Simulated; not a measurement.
Wanted: the native input for a run.

* Task: band structure
* Functional: PBEsol
* Potentials or basis: built-in PAW
* Cutoff: 420 eV (not typed: the program's choice for these potentials)
* k mesh: 6 × 6 × 4
* Occupations: fermi-dirac, width 0.05 eV
* Spin: no spin polarisation
* Path: [["G", "X", "M", "G", "Z", "R", "A", "Z"], ["X", "R"], ["M", "A"]]
* Points for each segment of the path: 14

Crystal: BaBrF.

```xyz
6
Lattice="4.5080 0.0000 0.0000 0.0000 4.5080 0.0000 0.0000 0.0000 7.4410" Properties=species:S:1:pos:R:3 pbc="T T T"
Ba    0.0000    2.2540    6.0190
Ba    2.2540    0.0000    1.4220
Br    0.0000    2.2540    2.6066
Br    2.2540    0.0000    4.8344
F     2.2540    2.2540    0.0000
F     0.0000    0.0000    0.0000
```

One way to write it, as run:

input.yaml

```yaml
crystal:
  lattice:
    - [4.508, 0.0, 0.0]
    - [0.0, 4.508, 0.0]
    - [0.0, 0.0, 7.441]
  atoms:
    - { symbol: Ba, position: [0.0, 0.5, 0.8089] }
    - { symbol: Ba, position: [0.5, 0.0, 0.1911] }
    - { symbol: Br, position: [0.0, 0.5, 0.3503] }
    - { symbol: Br, position: [0.5, 0.0, 0.6497] }
    - { symbol: F, position: [0.5, 0.5, 0.0] }
    - { symbol: F, position: [0.0, 0.0, 0.0] }
hamiltonian:
  xc: pbesol
  pseudopotentials: { kind: paw }
kpoints:
  mp_grid: { grid: [6, 6, 4] }
  band_path:
    path:
      - [[0.0, 0.0, 0.0], [0.0, 0.5, 0.0], [0.5, 0.5, 0.0], [0.0, 0.0, 0.0], [0.0, 0.0, 0.5], [0.0, 0.5, 0.5], [0.5, 0.5, 0.5], [0.0, 0.0, 0.5]]
      - [[0.0, 0.5, 0.0], [0.0, 0.5, 0.5]]
      - [[0.5, 0.5, 0.0], [0.5, 0.5, 0.5]]
    npoints: 14
scf:
  occupations: { method: fermi_dirac, width: 0.05 }
  n_extra_bands: 15
output:
  forces: true
  stress: true
  eigenvalues: true
  fatbands: false
  write_density: true
  write_potential: true
  elf: true
  volumetric_format: npy
```

Potentials or basis: built-in PAW.

Launch:

```sh
$ dft run input.yaml --threads 2 --pin off --max-ram 5632MiB --backend cpu --events-out ev --progress --plain --runs-dir out
```

It gave:

| Quantity | Value |
| --- | --- |
| Pressure | -1.3 GPa |
| Largest force | 0.065 eV/Å |
| Band gap on the k mesh | 4.72 eV, direct |
| Band gap along the path | 4.72 eV, direct |

Caveat: spin-orbit coupling is left out, which moves the levels of the heavy elements; the PAW data sets come from PBE, with cores solved anew for the run's functional, which leaves a small shift of forces and pressure.

It took 15 s on 2 threads of Arm Neoverse V2, on a shared host, peak memory 0.65 GiB.
